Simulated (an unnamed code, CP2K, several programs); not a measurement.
Energy against volume for MgZn2O3 (P-3m1) from a database structure, at fixed shape and fractional coordinates, computed by several methods (PBE and r2SCAN, where shown, with plane waves in the unnamed code); the cell shown is that of r2SCAN. With free coordinates or axes held, a curve is too stiff, and on another method's shape its minimum isn't the method's own volume. Space group P-3m1 (No. 164), trigonal; conventional cell a = 3.006 Å, c = 7.343 Å, 9.58 Å³ an atom. Mg is surrounded by 6 O at 2.10 Å; Zn is surrounded by 6 O at 2.13–2.14 Å; O is surrounded by 3 Mg at 2.10 Å and 3 Zn at 2.14 Å; O is surrounded by 6 Zn at 2.13 Å. Spin-unpolarised throughout; all numbers are computed. Energies count from each curve's lowest point; fits are third-order Birch-Murnaghan.

```yaml
crystal:
  lattice:
    - [3.00571, 0.00000, 0.00000]
    - [-1.50285, 2.60302, 0.00000]
    - [0.00000, 0.00000, 7.34291]
  atoms:
    - { symbol: Mg, position: [0.00000, 0.00000, 0.00000] }
    - { symbol: Zn, position: [0.33333, 0.66667, 0.66829] }
    - { symbol: Zn, position: [0.66667, 0.33333, 0.33171] }
    - { symbol: O, position: [0.33333, 0.66667, 0.16137] }
    - { symbol: O, position: [0.66667, 0.33333, 0.83863] }
    - { symbol: O, position: [0.00000, 0.00000, 0.50000] }
```

PBE, on the shape of its own relaxed cell:
```tsv
V (Å³/atom)	E (meV/atom)
9.375	20.03
9.674	4.74
9.973	0.00
10.273	4.24
10.572	16.16
```
V₀ = 9.97 Å³ an atom and B₀ = 160 GPa.

Q: r2SCAN, on the shape of its own relaxed cell, gives

| V (Å³/atom) | E (meV/atom) |
| --- | --- |
| 9.001 | 22.12 |
| 9.288 | 5.24 |
| 9.575 | 0.00 |
| 9.862 | 4.68 |
| 10.150 | 17.83 |

What equilibrium volume and bulk modulus follow?

A: V₀ = 9.58 Å³ an atom and B₀ = 184 GPa.

light PBE (260 eV, its own mesh), on the shape of the cell shown:
```tsv
V (Å³/atom)	E (meV/atom)
8.809	75.77
9.192	15.43
9.575	0.00
9.958	24.51
10.341	14.97
10.724	44.46
```
The points scatter about a smooth fit, as a low cutoff and a light mesh can make them, so no fit is quoted.

PBE/DZVP (CP2K), on the shape of the cell shown:
```tsv
V (Å³/atom)	E (meV/atom)
8.426	188.59
9.001	73.60
9.575	14.11
10.150	0.00
10.724	14.80
```
The points scatter about a smooth fit, so no fit is quoted.

PBE/SZV (CP2K), on the shape of the cell shown:
```tsv
V (Å³/atom)	E (meV/atom)
8.426	310.33
9.001	150.67
9.575	54.95
10.150	10.68
10.724	0.00
```
The lowest point is an end point, so the minimum isn't bracketed.

Wall time of the runs with 6 atoms in the input, where recorded: PBE single point in the unnamed code (11 runs), 0.57 to 2 s each; r2SCAN single point in the unnamed code (5 runs), 4.3 to 4.8 s each. They ran on 2 threads of Arm Neoverse V2. The times give a sense of scale. The hosts were shared, so the times are rough. The unnamed code was a development build.
